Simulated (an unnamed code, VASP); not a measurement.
**One calculation of MgSe, two programs**

Contents of INCAR:

```
ALGO     = Normal         # electronic algorithm
EDIFF    = 1E-7           # SCF threshold, eV
ENCUT    = 520            # plane-wave cutoff, eV
GGA      = PS             # functional
ISIF     = 2              # what is computed and relaxed
ISMEAR   = 0              # smearing method
LASPH    = True           # aspherical terms in the spheres
LCHARG   = False          # write CHGCAR
LREAL    = False          # projectors in reciprocal space
LWAVE    = False          # write WAVECAR
NBANDS   = 16             # bands
NELM     = 80             # most SCF steps
PREC     = Accurate       # precision mode
SIGMA    = 0.05           # smearing width, eV
```

The input KPOINTS:

```
k-points
0
Gamma
  6 6 4
```

The input POSCAR:

```
MgSe
1.0
    4.1652712019      0.0000000000      0.0000000000
   -2.0826356009      3.6072306745      0.0000000000
    0.0000000000      0.0000000000      6.9626673410
Mg Se
2 2
Direct
    0.6666666667      0.3333333333      0.5565798722
    0.3333333333      0.6666666667      1.0565798722
    0.6666666667      0.3333333333      0.8773908112
    0.3333333333      0.6666666667      0.3773908112
```

Input for the unnamed code:

```yaml
crystal:
  lattice:
    - [4.1652712019, 0.0, 0.0]
    - [-2.0826356009, 3.6072306745, 0.0]
    - [0.0, 0.0, 6.962667341]
  atoms:
    - { symbol: Mg, position: [0.6666666667, 0.3333333333, 0.5565798722] }
    - { symbol: Mg, position: [0.3333333333, 0.6666666667, 1.0565798722] }
    - { symbol: Se, position: [0.6666666667, 0.3333333333, 0.8773908112] }
    - { symbol: Se, position: [0.3333333333, 0.6666666667, 0.3773908112] }
basis:
  ecutwfc: 520.0
kpoints:
  mp_grid: { grid: [6, 6, 4] }
hamiltonian:
  xc: pbesol
scf:
  occupations: { method: gaussian, width: 0.05 }
output:
  forces: true
  stress: true
  eigenvalues: true
```

Alike in both runs: task single point; functional PBEsol; k mesh 6 × 6 × 4; occupations gaussian, width 0.05 eV; no spin polarisation.

|  | VASP | unnamed code |
| --- | --- | --- |
| version | VASP 6.6.1 | unnamed code |
| potentials or method | VASP PAW PBE potentials, release 64 (Mg, Se) | scalar-relativistic, plane waves, PAW |
| plane-wave cutoff (eV) | 520 | 520 |
| valence electrons in the cell | 16 | 52 |

VASP gave:

| Quantity | Value |
| --- | --- |
| gap on the k mesh at the Fermi level (eV) | 2.20 |
| least direct gap on the mesh (eV) | 2.20 |
| pressure (GPa) | 3.0 |
| largest component of the traceless stress (GPa) | 11.00 |
| rms of the force components (eV/Å) | 1.888 |

What did the unnamed code give for the same quantities?

gap on the k mesh at the Fermi level (eV): 2.20; least direct gap on the mesh (eV): 2.20; pressure (GPa): 2.9; largest component of the traceless stress (GPa): 10.87; rms of the force components (eV/Å): 1.870.

Atom by atom the forces differ by 0.018 eV/Å (rms over components). The two sets of potentials don't hold the same shells in valence.

Caveats: the PAW data sets were made with another functional, which shifts forces and pressure a little (VASP).

Cost of the runs:

|  | unnamed code | VASP |
| --- | --- | --- |
| wall time | 7.8 s | not given |
| run on | 1 thread | 1 core |
| processor | Arm Neoverse V1 | Intel Xeon Platinum 8259CL (Skylake/Cascade Lake) |
| launch command | `dft run input.yaml --threads 1 --pin off --max-ram 2048MiB --backend cpu --events-out ev --progress --plain --runs-dir out` | `mpirun -np 1 vasp_std > vasp.out` |

Each run was timed once on a host shared with other jobs, which can slow it. A time includes anything else that the run computed. The unnamed code was a development build.
